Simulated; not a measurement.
## Calculated with an electronic-structure code: ZnIn2S4, settings compared

Run with:

```bash
dft run input.yaml --threads 1 --pin off --max-ram 2560MiB --backend cpu --events-out ev --progress --plain --runs-dir out
```

The input file (plane waves):

```yaml
crystal:
  lattice:
    - [3.877382, 0.0, 0.0]
    - [-1.938691, 3.357913, 0.0]
    - [-1.938691, 1.119304, 12.441188]
  atoms:
    - { symbol: S, position: [0.459, 0.541, 0.377] }
    - { symbol: S, position: [0.294, 0.706, 0.882] }
    - { symbol: S, position: [0.872, 0.128, 0.616] }
    - { symbol: S, position: [0.04, 0.96, 0.12] }
    - { symbol: Zn, position: [0.396, 0.604, 0.188] }
    - { symbol: In, position: [0.166, 0.834, 0.498] }
    - { symbol: In, position: [0.937, 0.063, 0.811] }
  symmetry: { tolerance: 0.0003 }
kpoints:
  mp_grid: { grid: [5, 5, 5], shift: [0, 0, 0] }
magnetization:
  spin_polarized: false
scf:
  occupations: { method: cold, width: 0.0353 }
hamiltonian:
  pseudopotentials: { kind: paw }
  xc: pbe
basis:
  ecutwfc: 420
output:
  forces: true
  stress: true
  eigenvalues: true
  write_density: true
  write_potential: true
  elf: true
  volumetric_format: npy
```

Origin of the cell: a database entry, scaled a little.

Output of this run (shortened):

```
SCF iter   1: F=—  HF=-18126.558213 eV  Δρ=2.70e-3  dr2=8.81e-2  defer=2
SCF iter   2: F=—  HF=-18126.691417 eV  S|Δr|=    0.00e0  Δρ=8.32e-3  dr2=1.40e0  defer=44
SCF iter   3: F=—  HF=-18126.546232 eV  S|Δr|=    0.00e0  Δρ=1.32e-3  dr2=7.81e-3  defer=49
SCF iter   4: F=—  HF=-18126.544860 eV  S|Δr|=    0.00e0  Δρ=6.22e-4  dr2=3.59e-3  defer=43
SCF iter   5: F=—  HF=-18126.544302 eV  S|Δr|=    0.00e0  Δρ=2.73e-4  dr2=3.41e-4  defer=43
SCF iter   6: F=—  HF=-18126.544264 eV  S|Δr|=    0.00e0  Δρ=1.43e-4  dr2=8.99e-5  defer=43
SCF iter   7: F=—  HF=-18126.544220 eV  S|Δr|=    0.00e0  Δρ=8.09e-5  dr2=2.65e-5  defer=43
SCF iter   8: F=—  HF=-18126.544217 eV  S|Δr|=    0.00e0  Δρ=5.89e-5  dr2=7.02e-6  defer=43
SCF iter   9: F=—  HF=-18126.544216 eV  S|Δr|=    0.00e0  Δρ=2.45e-5  dr2=1.06e-6  defer=43
SCF iter  10: F=—  HF=-18126.544216 eV  S|Δr|=    0.00e0  Δρ=9.10e-6  dr2=1.68e-7  defer=43
SCF iter  11: F=-18126.544216 eV  HF=-18126.544216 eV  S|Δr|=    0.00e0  Δρ=3.52e-6  dr2=2.34e-8
SCF 1 converged in 11 iterations: F = -18126.544216 eV  dr2 = 2.34e-8
SCF converged after 11 iterations
Stability not checked: this state was not tested for a lower state beside it, because cold or Methfessel-Paxton smearing, or corrected tetrahedra, fill the levels in a way that the test cannot read (fill_not_monotonic; […]
Free energy (F): -18126.544216 eV
Harris-Foulkes:  -18126.544216 eV  (|F-HF|=5.78e-9)
Internal energy: -18126.543598 eV  (E = F + TS)
E sigma→0 (E₀):  -18126.544010 eV
Entropy (-TS):   -0.000618 eV (-0.088 meV/atom)
Fermi energy:    6.984743 eV
--- Per-component energies (eV) ---
  E_band       = -130.880365
  E_kinetic    = 1044.320416
  E_local      = -5272.916861  (includes V_loc(G=0)·N_el)
  E_nonlocal   = 1466.316178
  E_hartree    = 2130.327508
  E_xc         = -953.863770
  E_vxc        = -597.475548  (∫ρ·V_xc dr)
  E_paw        = -12544.477688  (= ΣΔE_a)
  E_vpaw       = -1031.774489  (= ΣTr[D̂ρ^β])
  E_aug_tail   = -0.000297  (compensation charges beyond the density's cutoff)
  E_ewald      = -3996.249085
  E_smearing   = -0.000618  (= −TS)
  Σ components = -18126.544216   (vs F -18126.544216, Δ=0.00e0)
--- Forces (eV/Å), atoms counted from 1 ---
  atom   1  S     -0.000000    -0.000000     1.570038
  atom   2  S      0.000000    -0.000000     1.140051
  atom   3  S      0.000000     0.000000    -0.678160
  atom   4  S      0.000000    -0.000000     0.559166
  atom   5  Zn    -0.000000     0.000000    -1.042509
  atom   6  In     0.000000     0.000000    -1.313386
  atom   7  In     0.000000     0.000000    -0.235172
  max |Σ_I F_I| component: 2.77e-5 eV/Å
--- Stress (GPa, compression-positive) ---
        2.515897       0.000000       0.000000
        0.000000       2.515897       0.000000
        0.000000       0.000000       1.528956
  P = ⅓ Tr σ = 2.1869 GPa (21.869 kbar)
```

The same input was run again with these changes:

1. `scf.occupations.width` 0.0353 → default; `scf.occupations.method` cold → tetrahedron; `scf.lower_state_search` default → light
2. `basis.ecutwfc` 420 → "800 eV"
3. `kpoints.mp_grid.grid` [5, 5, 5] → [2, 2, 2]; `scf.mixing.preconditioner` default → ldos; `hamiltonian.pseudopotentials` { kind: paw } → { kind: nc, accuracy: standard }
4. `hamiltonian.pseudopotentials` { kind: paw } → { kind: paw, source: jth }; `hamiltonian.xc` pbe → rpbe

| run | end | SCF iterations | P (GPa) | max force component (eV/Å) | moment (μB) | ΔE(σ→0) (meV/atom) |
| --- | --- | --- | --- | --- | --- | --- |
| base | converged | 11 | 2.19 | 1.570 | – | 0 |
| 1 | converged | 13 | 2.19 | 1.570 | – | 0.06 |
| 2 | converged | 11 | 2.18 | 1.570 | – | -1.27 |
| 3 | converged | 17 | 5.78 | 1.517 | – | – |
| 4 | converged | 11 | 4.33 | 1.592 | – | – |

Energies are compared only where functional, datasets, charge and starting cell are the same.

Not properties of the system: run 3 (too coarse or loose: `kpoints.mp_grid.grid` = [2, 2, 2]).

Caveats of the base run: the k mesh is coarse if the cell is a metal.

Run 1: forces and stress under tetrahedra may miss the slope of the energy.
Run 3: the cutoff lies below the datasets' advice.
Run 4: forces of this functional can be a tenth off on datasets made under PBE; the cutoff lies below the datasets' advice.

The base run ran for 20 s of wall time on 1 CPU thread(s) of a shared host, from the program's own first density.
